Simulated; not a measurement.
**SiO2: projected density of states with LDA**

SiO2:

```
Si O
1.0
     5.06052    0.00000    0.00000
    -2.53026    4.38254    0.00000
     0.00000    0.00000    5.54135
Si O
3 6
Direct
  0.50000 0.00000 0.00000
  0.50000 0.50000 0.66667
  0.00000 0.50000 0.33333
  0.20861 0.79139 0.16667
  0.20861 0.41721 0.50000
  0.41721 0.20861 0.83333
  0.79139 0.20861 0.16667
  0.79139 0.58279 0.50000
  0.58279 0.79139 0.83333
```

The cell comes from a database or a generator and needn't be the stable form of this composition.

| Property | Result |
| --- | --- |
| Program | unnamed code |
| Task | projected density of states |
| Functional | LDA |
| Potentials or basis | built-in PAW |
| Cutoff | 420 eV (not typed: the program's choice for these potentials) |
| k mesh | 6 × 6 × 5 |
| Occupations | fermi-dirac, width 0.05 eV |
| Spin | no spin polarisation |

* Pressure: -1.7 GPa
* Largest force: 0.020 eV/Å
* Band gap on the k mesh: 5.44 eV, indirect (least direct gap 5.64 eV)

Forces in eV/Å, atoms in the order of the input:
```
Si   0.000  0.000  0.000
Si   0.000  0.000  0.000
Si   0.000  0.000  0.000
O    0.017 -0.010  0.000
O    0.000  0.020  0.000
O    0.017  0.010  0.000
O   -0.017  0.010  0.000
O    0.000 -0.020  0.000
O   -0.017 -0.010  0.000
```

Levels at points of the mesh, in eV from the valence-band top:
```csv
k point,band 22,band 23,band 24,band 25,band 26,band 27
"(0.00, 0.00, 0.00)",-0.48,-0.48,-0.20,5.44,8.70,8.70
"(0.00, -0.50, 0.00)",-1.02,-0.36,-0.01,7.49,8.31,9.35
```

States per cell in windows of 1 eV (zero at the valence-band top; states under -8 eV left out):
```csv
from (eV),total,O 2p,Si 3p,Si 3s,O 2s
-8.0,1.78,1.24,0.16,0.28,0.08
-7.0,1.80,1.33,0.26,0.14,0.05
-6.0,5.22,4.06,1.06,0.03,0.01
-5.0,1.08,0.87,0.19,0.00,0.00
-4.0,2.71,2.16,0.35,0.00,0.16
-3.0,7.49,6.77,0.36,0.01,0.18
-2.0,6.68,6.26,0.23,0.00,0.06
-1.0,7.12,6.89,0.11,0.00,0.04
0.0,0.00,0.00,0.00,0.00,0.00
1.0,0.00,0.00,0.00,0.00,0.00
2.0,0.00,0.00,0.00,0.00,0.00
3.0,0.00,0.00,0.00,0.00,0.00
4.0,0.00,0.00,0.00,0.00,0.00
5.0,0.08,0.00,0.01,0.04,0.02
6.0,0.49,0.03,0.11,0.16,0.09
7.0,1.14,0.10,0.38,0.28,0.21
```

It took 9.3 s on 4 threads of Arm Neoverse V2, with other jobs on the host, peak memory 0.5 GiB.

Caveat: odd divisions of the mesh miss points on the zone boundary, where band edges often lie, so the gap on the mesh can be too wide; the pressure holds a Pulay correction of +0.8 GPa for the finite cutoff; the PAW data sets come from PBE, with cores solved anew for the run's functional, which leaves a small shift of forces and pressure. A k mesh can miss the band edges.
